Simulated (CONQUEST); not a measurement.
YHg:

```
Hg Y
1.0
     3.68000    0.00000    0.00000
     0.00000    3.68000    0.00000
     0.00000    0.00000    3.68000
Hg Y
1 1
Direct
  0.00000 0.00000 0.00000
  0.50000 0.50000 0.50000
```

```yaml
Program: CONQUEST 1.3
Task: single point
Functional: PBE
Potentials_or_basis: PseudoDojo NC PBE, DZP, grid cutoff 120 Ha
k_mesh: 7 × 7 × 7
Occupations: fermi-dirac, width 0.05 eV
Spin: no spin polarisation
```

On this cell: pressure 3.7 GPa; largest force zero by symmetry; band gap on the k mesh none (metal or under the smearing width).

The same run follows on a disturbed copy (atoms moved at random, drawn with an rms of 0.05 Å):

```
CELL_PARAMETERS angstrom
3.68000 0.00000 0.00000
0.00000 3.68000 0.00000
0.00000 0.00000 3.68000
ATOMIC_POSITIONS crystal
Hg 0.01007 0.01811 0.99989
Y 0.51406 0.48903 0.49392
```

Q: What does the disturbed cell give?

A: The energy (extrapolated to zero smearing) moves by +9.8 meV/atom; pressure 3.6 GPa; largest force 0.330 eV/Å; band gap on the k mesh none (metal or under the smearing width).

Forces on the atoms (eV/Å):
```
Hg   0.031 -0.307 -0.069
Y   -0.046  0.321  0.064
```

Stress tensor (GPa, compression positive):
```
 3.43 -0.10 -0.01
-0.10  3.23  0.10
-0.01  0.10  4.04
```

Caveats: the basis of atomic orbitals isn't converged, which shifts pressures, moduli and gaps.

Timing: two timed runs behind this (PBE single point) took 39 s of wall time each, on one thread of AMD EPYC 9R45 (Zen 5). Launch command: `Conquest`. The hosts were shared with other jobs, which can slow a run.
